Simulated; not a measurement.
**SCF questions for Ni**

We look at Ni: a measured crystal structure (space group Fm-3m), with 1 atom per cell. Source: COD entry 9013005, which need not be the ambient phase.

```
Ni
1.0
     0.00000    1.77580    1.77580
     1.77580    0.00000    1.77580
     1.77580    1.77580    0.00000
Ni
1
Cartesian
  0.0000 0.0000 0.0000
```

Site labels below count the atoms in this order, from 1.

All numbers below come from DFT, PBE, PAW, plane waves, scalar-relativistic (development build ahead of 0.2.0).

```
Plane-wave cutoff : 420 eV
k-point mesh      : 13×13×13 (Γ-centred)
Occupations       : Fermi–Dirac smearing, 0.1 eV
Spin              : collinear, starting moments Ni1 2.00 μB
```

Moments by site are taken inside atomic spheres; the rest lies between them.

The starting density is a sum of atomic densities. β is the mixing step of the charge; the magnetisation has a step of its own, which the program sets unless it is named.

A small moment in a metal is sensitive to the mesh and the smearing. With one magnetic atom in the cell its copies can only be parallel; orders in a larger cell may lie lower. Only one magnetic start was run, with no search, so the state need not be the lowest.

Default run: converged in 10 iterations, spin-polarised, site moments Ni1 0.67 μB, total 0.63 μB per cell, no gap on the k-mesh. The search for lower states is off, and runs that name a mixer don't switch to direct minimisation.

Question: Outcome with direct minimisation (limit 150 iterations)?

Answer: Converged in 13 iterations: the same free energy.

Question: Outcome with Broyden, β 1.2, history 8 (limit 60 iterations)?

Answer: Input refused. invalid value for `scf.mixing.beta`: must be finite and in (0, 1]; got 1.2

Question: Change to linear mixing, β 0.4, Kerker (limit 60 iterations). Does it converge, and to what?

Answer: Converged in 26 iterations: the same free energy.

Question: What happens with Broyden, β 0.4, magnetisation mixing 0.4 (limit 60 iterations)?

Answer: Converged in 12 iterations: the same free energy.

Question: Rank these settings by the iterations they needed, fewest first.
A. linear mixing, β 0.4, Kerker
B. Broyden, β 0.4, magnetisation mixing 0.4
C. direct minimisation
D. Broyden, β 0.5, preconditioner Kerker scaled by the density of states
E. 1 band beyond the filled ones

Answer: E (10), B (12), C (13), D (17), A (26).

Run times: 6 of the runs behind this took 1.4 to 3.1 s of wall time each (median 1.8 s), on 2 threads of Arm Neoverse V1. Launch command: `dft run input.yaml --threads 2 --pin off --max-ram 5120MiB --backend cpu --events-out ev --progress --plain --runs-dir out`. The hosts were shared with other jobs.
